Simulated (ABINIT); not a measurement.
# PbI2 (P-3m1) in ABINIT: settings compared

One crystal, PbI2, is run at these levels: r2SCAN, PBE, TB-mBJ; tasks: band structure.

Everything below comes from runs of ABINIT 10.8.3 (patched build). Logs are shortened: lines on timing, memory, paths and dates and some standing lists are left out, and cuts for length are marked. The log counts tension as positive stress, the text compression.

## 1. The structure

Symmetry: P-3m1, No. 164, trigonal system. Conventional cell: a = 4.555 Å, b = 4.555 Å, c = 6.977 Å, α = 90.00°, β = 90.00°, γ = 120.00°. Around Pb (site symmetry -3m) lie 6 I at 3.21 Å. I (site symmetry 3m) is surrounded by 3 Pb at 3.21 Å.

## 2. Band structure, r2SCAN

Contents of run.abi:

```
# Datasets: ground state, then fixed potential
ndtset 2

# Pseudopotentials
pp_dirpath "./"
pseudos "Pb.GGA_PBE-JTH.xml, I.GGA_PBE-JTH.xml"

# Structure
acell 3*1.0
rprim
     8.6077024977     0.0000000000     0.0000000000
    -4.3038512488     7.4544890311     0.0000000000
     0.0000000000     0.0000000000    13.1846191715
ntypat 2
znucl 82 53
natom 3
typat 1 2 2
xred
     0.0000000000     0.0000000000     0.0000000000
     0.6666666667     0.3333333333     0.7350000000
     0.3333333333     0.6666666667     0.2650000000

# Plane-wave basis
ecut 707.496042 eV
pawecutdg 48.0

# Exchange and correlation
ixc -497498
usekden 1
pawxcdev 0

# Bands and occupations
occopt 3
tsmear 0.00183747

# SCF cycle
nstep 100

# Output
iomode 3
prtwf 0
prteig 0
prtebands 0
enunit 1
prtden1 1
prtkden1 1

# Dataset 1
kptopt1 1
ngkpt1 7 7 4
nshiftk1 1
shiftk1 0.0 0.0 0.0
nband1 18
tolvrs1 1.0e-7

# Dataset 2: bands along G-M-K-G-A-L-H-A
iscf2 -2
getden2 1
getkden2 1
nband2 24
nbdbuf2 4
tolwfr2 1.0e-11
kptopt2 -7
ndivsm2 6
prteig2 1
prtvol2 -3
kptbounds2
     0.0000000000     0.0000000000     0.0000000000
     0.5000000000     0.0000000000     0.0000000000
     0.3333333333     0.3333333333     0.0000000000
     0.0000000000     0.0000000000     0.0000000000
     0.0000000000     0.0000000000     0.5000000000
     0.5000000000     0.0000000000     0.5000000000
     0.3333333333     0.3333333333     0.5000000000
     0.0000000000     0.0000000000     0.5000000000
```

Potentials or basis: JTH PAW PBE v2.0.

Started as:

```console
mpirun --bind-to none -np 4 abinit run.abi > log 2>&1
```

run.abo:

```text
.Version 10.8.3 of ABINIT
 DATASET    1 : space group P-3 m 1 (#164); Bravais hP (primitive hexag.)
================================================================================
 Values of the parameters that define the memory need for DATASET  1.
     intxc =       0    ionmov =       0      iscf =      17    lmnmax =      18
     lnmax =       6     mgfft =      64  mpssoang =       3    mqgrid =    4113
     natom =       3  nloc_mem =       2    nspden =       1   nspinor =       1
    nsppol =       1      nsym =      12    n1xccc =       1    ntypat =       2
    occopt =       3   xclevel =       2
       mpw =        5376          nfft =      102400          nkpt =          28
Pmy_natom=         1
 PAW method is used; the additional fine FFT grid is defined by:
   mgfftf=        90    nfftf =    262440
================================================================================
================================================================================

 DATASET    2 : space group P-3 m 1 (#164); Bravais hP (primitive hexag.)
================================================================================
 Values of the parameters that define the memory need for DATASET  2.
     intxc =       0    ionmov =       0      iscf =      -2    lmnmax =      18
     lnmax =       6     mgfft =      64  mpssoang =       3    mqgrid =    4113
     natom =       3  nloc_mem =       2    nspden =       1   nspinor =       1
    nsppol =       1      nsym =      12    n1xccc =       1    ntypat =       2
    occopt =       3   xclevel =       2
       mpw =        5388          nfft =      102400          nkpt =          65
Pmy_natom=         1
 PAW method is used; the additional fine FFT grid is defined by:
   mgfftf=        90    nfftf =    262440
================================================================================
================================================================================

--------------------------------------------------------------------------------
------------- Echo of variables that govern the present computation ------------
--------------------------------------------------------------------------------
 -outvars: echo values of preprocessed input variables --------
            acell      1.0000000000E+00  1.0000000000E+00  1.0000000000E+00 Bohr
              amu      2.07200000E+02  1.26904470E+02
             ecut      2.60000000E+01 Hartree
           enunit           1
           getden1          0
           getden2          1
          getkden1          0
          getkden2          1
             iscf1         17
             iscf2         -2
              ixc     -497498
           jdtset        1    2
           kptopt1          1
           kptopt2         -7
         kptrlatt        7    0    0      0    7    0      0    0    4
          kptrlen1     5.27384767E+01
          kptrlen2     3.00000000E+01
            natom           3
            nband1         18
            nband2         24
           nbdbuf1          0
           nbdbuf2          4
           ndtset           2
           ndivsm1          0
           ndivsm2          6
            ngfft          40      40      64
          ngfftdg          54      54      90
             nkpt1         28
             nkpt2         65
            nstep         100
             nsym          12
           ntypat           2
           occopt           3
        pawecutdg      4.80000000E+01 Hartree
         pawxcdev           0
        prtebands           0
           prteig1          0
           prteig2          1
          prtkden           1
           prtvol1          0
           prtvol2         -3
            prtwf           0
            rprim      8.6077024977E+00  0.0000000000E+00  0.0000000000E+00
                      -4.3038512488E+00  7.4544890311E+00  0.0000000000E+00
                       0.0000000000E+00  0.0000000000E+00  1.3184619171E+01
           shiftk1     0.00000000E+00  0.00000000E+00  0.00000000E+00
           shiftk2     5.00000000E-01  5.00000000E-01  5.00000000E-01
          spgroup         164
           tolvrs1     1.00000000E-07
[... 271 lines left out ...]

================================================================================
 Non-SCF case, kpt    1 (  0.00000  0.00000  0.00000), residuals and eigenvalues=
  9.37E-12  9.10E-12  8.70E-12  5.41E-12  9.33E-12  9.47E-12  1.39E-12  3.52E-12
  3.55E-12  9.20E-12  5.54E-12  3.98E-12  7.59E-12  2.43E-12  4.92E-12  4.22E-12
  3.52E-12  1.43E-12  6.75E-12  8.77E-12  2.58E-12  3.19E-12  5.73E-08  1.05E-06
 -7.1088E-01 -7.1088E-01 -7.1033E-01 -7.1003E-01 -7.1003E-01 -5.6137E-01
 -5.3205E-01 -3.5376E-01 -1.3864E-01 -1.3687E-01 -1.3687E-01 -1.3341E-01
 -1.3341E-01 -1.2403E-01  7.4700E-03  3.9344E-02  3.9344E-02  1.6023E-01
  1.9935E-01  2.1303E-01  2.1620E-01  2.1620E-01  2.4701E-01  2.4702E-01
 Non-SCF case, kpt    2 (  0.04545  0.00000  0.00000), residuals and eigenvalues=
  3.68E-12  4.39E-12  4.43E-12  6.79E-12  6.12E-12  6.63E-12  7.45E-12  7.80E-12
  6.32E-12  7.25E-12  3.99E-12  2.98E-12  4.86E-12  7.35E-12  3.97E-12  7.10E-12
[... 495 lines left out ...]
  1.61E-12  1.40E-12  2.22E-12  9.69E-12  4.89E-12  5.17E-12  7.74E-12  2.22E-12
  6.62E-12  2.95E-12  4.60E-12  8.79E-12  4.38E-12  1.45E-11  3.03E-10  4.51E-04
 -7.1092E-01 -7.1087E-01 -7.1032E-01 -7.1004E-01 -7.1003E-01 -5.5447E-01
 -5.4073E-01 -3.4613E-01 -1.6936E-01 -1.4329E-01 -1.4265E-01 -1.2971E-01
 -1.2725E-01 -9.6875E-02  3.2452E-03  3.3308E-02  3.3703E-02  1.5935E-01
  1.8436E-01  1.9373E-01  2.2425E-01  2.3826E-01  2.5517E-01  3.0537E-01
 Non-SCF case, kpt   65 (  0.00000  0.00000  0.50000), residuals and eigenvalues=
  7.16E-12  8.61E-12  7.71E-12  5.32E-12  6.66E-12  6.41E-12  7.20E-12  7.30E-12
  4.63E-12  8.00E-12  5.03E-12  6.50E-12  3.81E-12  1.08E-12  3.70E-12  5.11E-12
  6.91E-12  2.81E-12  7.59E-13  8.13E-12  4.38E-12  1.42E-11  1.77E-11  3.64E-06
 -7.1088E-01 -7.1088E-01 -7.1032E-01 -7.1003E-01 -7.1003E-01 -5.5486E-01
 -5.4102E-01 -3.4555E-01 -1.6965E-01 -1.4193E-01 -1.4193E-01 -1.2678E-01
 -1.2678E-01 -9.6137E-02  6.6639E-05  3.2027E-02  3.2027E-02  1.5749E-01
  1.9219E-01  1.9219E-01  2.1917E-01  2.3830E-01  2.5580E-01  3.0955E-01

Result for kinetic energy density :

--------------------------------------------------------------------------------
 Total kinetic energy density [Ha/Bohr^3]
)     Maximum=    1.1817E-01  at reduced coord.    0.6667    0.3333    0.7333
)     Minimum=    2.6592E-04  at reduced coord.    0.0000    0.0000    0.5000
   Integrated=    1.1761E+01
--------------------------------------------------------------------------------

--- !ResultsGS
iteration_state: {dtset: 2, }
comment   : Summary of ground state results
lattice_vectors:
- [  8.6077025,   0.0000000,   0.0000000, ]
- [ -4.3038512,   7.4544890,   0.0000000, ]
- [  0.0000000,   0.0000000,  13.1846192, ]
lattice_lengths: [   8.60770,    8.60770,   13.18462, ]
lattice_angles: [ 90.000,  90.000, 120.000, ] # degrees, (23, 13, 12)
lattice_volume:   8.4600459E+02
convergence: {deltae:  0.000E+00, res2:  0.000E+00, residm:  9.989E-12, diffor:  0.000E+00, }
etotal    :   1.47893199E+01
entropy   :   0.00000000E+00
fermie    :  -4.92639380E-02
cartesian_stress_tensor: null
pressure_GPa: null
xred      :
- [  0.0000E+00,   0.0000E+00,   0.0000E+00, Pb]
- [  6.6667E-01,   3.3333E-01,   7.3500E-01,  I]
- [  3.3333E-01,   6.6667E-01,   2.6500E-01,  I]
cartesian_forces: null
force_length_stats: {min: null, max: null, mean: null, }
...

 Integrated electronic density in atomic spheres:
 ------------------------------------------------
 Atom  Sphere_radius  Integrated_density
    1        2.40264         11.31319230
    2        2.30022          3.97819247
    3        2.30022          3.97819247

================================================================================

 ----iterations are completed or convergence reached----

 Mean square residual over all n,k,spin=   54.498E-13; max=  99.890E-13
 reduced coordinates (array xred) for    3 atoms
       0.000000000000      0.000000000000      0.000000000000
       0.666666666667      0.333333333333      0.735000000000
       0.333333333333      0.666666666667      0.265000000000

 cartesian coordinates (angstrom) at end:
    1      0.00000000000000     0.00000000000000     0.00000000000000
    2      2.27749999847157     1.31491523716945     5.12809499651560
    3      0.00000000001764     2.62983047433890     1.84890499874372
 length scales=  1.000000000000  1.000000000000  1.000000000000 bohr
              =  0.529177210544  0.529177210544  0.529177210544 angstroms
 Eigenvalues (   eV  ) for nkpt=  65  k points:
 kpt#   1, nband= 24, wtk=  1.00000, kpt=  0.0000  0.0000  0.0000 (reduced coord)
 -19.34413  -19.34413  -19.32902  -19.32099  -19.32099  -15.27560  -14.47780   -9.62634
  -3.77258   -3.72454   -3.72454   -3.63034   -3.63034   -3.37499    0.20327    1.07061
   1.07061    4.36003    5.42472    5.79677    5.88307    5.88307    6.72146    6.72166
 kpt#   2, nband= 24, wtk=  1.00000, kpt=  0.0455  0.0000  0.0000 (reduced coord)
 -19.34494  -19.34384  -19.32875  -19.32116  -19.32090  -15.26541  -14.47276   -9.63239
  -4.08848   -3.80504   -3.72299   -3.57113   -3.42561   -3.33585    0.26135    1.02040
   1.08678    4.46317    5.35600    5.41330    5.89407    6.13199    6.62501    6.77900
 kpt#   3, nband= 24, wtk=  1.00000, kpt=  0.0909  0.0000  0.0000 (reduced coord)
 -19.34742  -19.34296  -19.32803  -19.32170  -19.32059  -15.23520  -14.45817   -9.65119
  -4.42706   -3.93407   -3.90052   -3.50356   -3.31856   -3.13294    0.41188    0.91586
   1.13162    4.69667    4.93436    5.32387    5.91369    6.11396    6.57204    7.01726
 kpt#   4, nband= 24, wtk=  1.00000, kpt=  0.1364  0.0000  0.0000 (reduced coord)
 -19.35154  -19.34178  -19.32700  -19.32237  -19.32007  -15.18600  -14.43567   -9.68440
  -4.74158   -4.12070   -4.07538   -3.45710   -3.30496   -2.94146    0.55336    0.89669
   1.19513    4.45643    5.01153    5.24412    5.93482    6.19945    6.66875    7.14920
 kpt#   5, nband= 24, wtk=  1.00000, kpt=  0.1818  0.0000  0.0000 (reduced coord)
[... 229 lines left out ...]
  -4.59779   -4.14755   -4.13105   -3.85226   -3.57451   -2.75385    0.51051    1.22603
   1.22814    4.35428    4.61145    5.59784    5.83546    6.52180    7.50919    7.65011
 kpt#  63, nband= 24, wtk=  1.00000, kpt=  0.0556  0.0556  0.5000 (reduced coord)
 -19.34785  -19.34299  -19.32785  -19.32189  -19.32062  -15.05669  -14.69173   -9.46502
  -4.59126   -4.00028   -3.95801   -3.71041   -3.50376   -2.68908    0.29401    1.02104
   1.04474    4.46348    4.66595    5.39718    6.06918    6.49160    7.14753    7.91485
 kpt#  64, nband= 24, wtk=  1.00000, kpt=  0.0278  0.0278  0.5000 (reduced coord)
 -19.34512  -19.34382  -19.32867  -19.32130  -19.32093  -15.08792  -14.71412   -9.41863
  -4.60840   -3.89899   -3.88182   -3.52954   -3.46277   -2.63610    0.08831    0.90636
   0.91709    4.33610    5.01659    5.27172    6.10216    6.48345    6.94361    8.30951
 kpt#  65, nband= 24, wtk=  1.00000, kpt=  0.0000  0.0000  0.5000 (reduced coord)
 -19.34414  -19.34414  -19.32893  -19.32101  -19.32101  -15.09849  -14.72181   -9.40293
  -4.61633   -3.86204   -3.86204   -3.44995   -3.44995   -2.61601    0.00181    0.87149
   0.87149    4.28554    5.22981    5.22981    5.96399    6.48455    6.96058    8.42319

== END DATASET(S) ==============================================================
================================================================================

 -outvars: echo values of variables after computation  --------
            acell      1.0000000000E+00  1.0000000000E+00  1.0000000000E+00 Bohr
           etotal1     1.4789319911E+01
            fcart1     4.1709081277E-29  1.2040374652E-28 -0.0000000000E+00
                      -2.0854540639E-29 -6.0201873259E-29 -2.5952293687E-03
                      -2.0854540639E-29 -6.0201873259E-29  2.5952293687E-03
            rprim      8.6077024977E+00  0.0000000000E+00  0.0000000000E+00
                      -4.3038512488E+00  7.4544890311E+00  0.0000000000E+00
                       0.0000000000E+00  0.0000000000E+00  1.3184619171E+01
           strten1    -4.0391797306E-05 -4.0391797054E-05 -4.4611372722E-05
                       0.0000000000E+00  0.0000000000E+00 -4.9536853154E-14
           xangst      0.0000000000E+00  0.0000000000E+00  0.0000000000E+00
                       2.2774999985E+00  1.3149152372E+00  5.1280949965E+00
                       1.7639193229E-11  2.6298304743E+00  1.8489049987E+00
             xred      0.0000000000E+00  0.0000000000E+00  0.0000000000E+00
                       6.6666666667E-01  3.3333333333E-01  7.3500000000E-01
                       3.3333333333E-01  6.6666666667E-01  2.6500000000E-01
 Calculation completed.
```

Wall time 4.2 min (4 MPI ranks of Arm Neoverse V2, shared host); peak memory 0.92 GiB.

Results:

```
Free energy                                           : 402.4379 eV
Pressure                                              : 1.2 GPa
Largest force                                         : 0.133 eV/Å
Band gap on the k mesh                                : 2.62 eV, direct
Band gap along the path                               : 2.62 eV, direct
Valence electrons inside the program's atomic spheres : Pb 11.31; I 3.98
```

Forces in eV/Å, atoms in the order of the input:
```
Pb   0.000  0.000  0.000
I    0.000  0.000 -0.133
I    0.000  0.000  0.133
```

Levels at the corners of the path, in eV from the valence-band top:
```
point  band 10  band 11  band 12  band 13  band 14  band 15  band 16  band 17  band 18  band 19
    Γ    -1.11    -1.11    -1.01    -1.01    -0.76     2.82     3.69     3.69     6.98     8.04
    M    -2.49    -2.19    -1.64    -0.86    -0.41     3.24     4.03     5.13     5.42     8.58
    K    -2.61    -2.42    -1.71    -1.71    -0.72     4.70     4.70     4.97     6.79     7.64
    Γ    -1.11    -1.11    -1.01    -1.01    -0.76     2.82     3.69     3.69     6.98     8.04
    A    -1.25    -1.25    -0.83    -0.83     0.00     2.62     3.49     3.49     6.90     7.85
    L    -1.97    -1.79    -1.40    -1.23    -0.70     3.59     4.08     4.52     6.23     8.05
    H    -3.10    -2.78    -0.84    -0.84    -0.09     3.75     3.75     4.53     7.43     8.23
    A    -1.25    -1.25    -0.83    -0.83     0.00     2.62     3.49     3.49     6.90     7.85
```

Caveat: totals of a meta-GGA on PAW files have another zero than those of a GGA; the PAW data sets were made with another functional, which shifts forces and pressure a little; spin-orbit coupling is left out, which as a rule narrows the gap of such compounds by several tenths of an eV. r2SCAN opens gaps a little over a GGA but as a rule still falls short of measured ones.

(Continued in part 2 of 2.)
